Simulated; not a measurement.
The system is TiAu.

```
CELL_PARAMETERS angstrom
4.61507 0.00000 0.00000
0.00000 2.95519 0.00000
0.00000 0.00000 4.94751
ATOMIC_POSITIONS crystal
Au 0.75000 0.50000 0.67589
Au 0.25000 0.50000 0.32411
Ti 0.75000 0.00000 0.17981
Ti 0.25000 0.00000 0.82019
```

The cell is a database's computed one.

| Property | Result |
| --- | --- |
| Program | unnamed code |
| Task | relaxation of cell and atoms |
| Functional | PBEsol |
| Dispersion | D3(BJ) |
| Potentials or basis | built-in PAW |
| Cutoff | 420 eV (not typed: the program's choice for these potentials) |
| k mesh | 6 × 9 × 6 |
| Occupations | fermi-dirac, width 0.05 eV |
| Spin | no spin polarisation |

At the start: volume 16.87 Å³/atom.

Where does the relaxation end?

It ends after 7 steps and the volume is 15.59 Å³/atom (-7.6 %); space group Pmma (No. 51, to 0.05 Å).

Step by step:
| step | energy change (eV) | largest force (eV/Å) | volume (Å³) |
| --- | --- | --- | --- |
| 1 | 0.0000 | 0.3278 | 67.48 |
| 2 | -0.1515 | 0.2440 | 59.79 |
| 3 | -0.2282 | 0.0254 | 62.85 |
| 4 | -0.2310 | 0.0208 | 62.43 |
| 5 | -0.2321 | 0.0095 | 62.36 |
| 6 | -0.2321 | 0.0025 | 62.36 |
| 7 | -0.2309 | 0.0025 | 62.36 |

Final structure:
```
Au Ti
1.0
     4.56028    0.00000    0.00000
     0.00000    2.80837    0.00000
     0.00000    0.00000    4.86922
Au Ti
2 2
Direct
  0.75000 0.50000 0.67882
  0.25000 0.50000 0.32118
  0.75000 0.00000 0.18343
  0.25000 0.00000 0.81657
```

Caveat: the plane-wave basis is chosen anew once the cell has moved, so the energies of steps on either side of that aren't comparable; the PAW data sets come from PBE, with cores solved anew for the run's functional, which leaves a small shift of forces and pressure.

The PBEsol+D3(BJ) cell relaxation behind this (4 atoms in its input) took 18 s on 2 threads of Intel Xeon Platinum 8488C (Sapphire Rapids), with a peak memory of 0.53 GiB. Launch command: `dft run input.yaml --threads 2 --pin off --max-ram 5632MiB --backend cpu --events-out ev --progress --plain --runs-dir out`. The host was shared with other jobs. The program was a development build.
